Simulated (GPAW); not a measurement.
Wanted: an ASE script for a GPAW 26.7.0 run.

```yaml
Task: single point
Functional: PBE
Potentials_or_basis: GPAW PAW data sets (gpaw-data 1.2.1)
Cutoff: 600 eV
Basis: pw
k_mesh: 8 × 8 × 8
Occupations: gaussian, width 0.1 eV
Spin: no spin polarisation
Maxiter: 150
```

Crystal: YZn.

```xyz
2
Lattice="3.5600 0.0000 0.0000 0.0000 3.5600 0.0000 0.0000 0.0000 3.5600" Properties=species:S:1:pos:R:3 pbc="T T T"
Y     0.0000    0.0000    0.0000
Zn    1.7800    1.7800    1.7800
```

These files were run (other wordings do the same):

run.py

```python
from ase import Atoms
from ase.dft.bandgap import bandgap
from ase.io import write
from ase.units import GPa
from gpaw import GPAW, PW

atoms = Atoms(['Y', 'Zn'],
              cell=[[3.56, 0.0, 0.0],
                    [0.0, 3.56, 0.0],
                    [0.0, 0.0, 3.56]],
              scaled_positions=[[0.0, 0.0, 0.0],
                                [0.5, 0.5, 0.5]],
              pbc=True)

calc = GPAW(mode=PW(600),
            xc='PBE',
            kpts={'size': (8, 8, 8), 'gamma': True},
            occupations={'name': 'methfessel-paxton', 'order': 0, 'width': 0.1},
            nbands=22,
            convergence={'density': 1e-05, 'energy': 1e-05},
            maxiter=150,
            txt='gpaw.txt')
atoms.calc = calc
energy = atoms.get_potential_energy()
forces = atoms.get_forces()
stress = atoms.get_stress()
calc.write('gs.gpw')
write('result.traj', atoms)
print(f'Energy: {energy:.6f} eV')
print('Forces (eV/A):')
print(forces.round(4))
print('Stress (GPa):', (stress / GPa).round(3))
print('Fermi level:', round(calc.get_fermi_level(), 4), 'eV')
print(f'Gap: {bandgap(calc)[0]:.4f} eV, direct: {bandgap(calc, direct=True)[0]:.4f} eV')
```

Potentials or basis: GPAW PAW data sets (gpaw-data 1.2.1), pw.

The run is started by

```sh
$ OMP_NUM_THREADS=1 python run.py
```

Results of the run:

```json
{
 "Pressure": "0.9 GPa",
 "Band gap on the k mesh": "none (metal or under the smearing width)"
}
```

It took 24 s on 1 thread of Arm Neoverse V1 (shared host), peak memory 0.16 GiB.
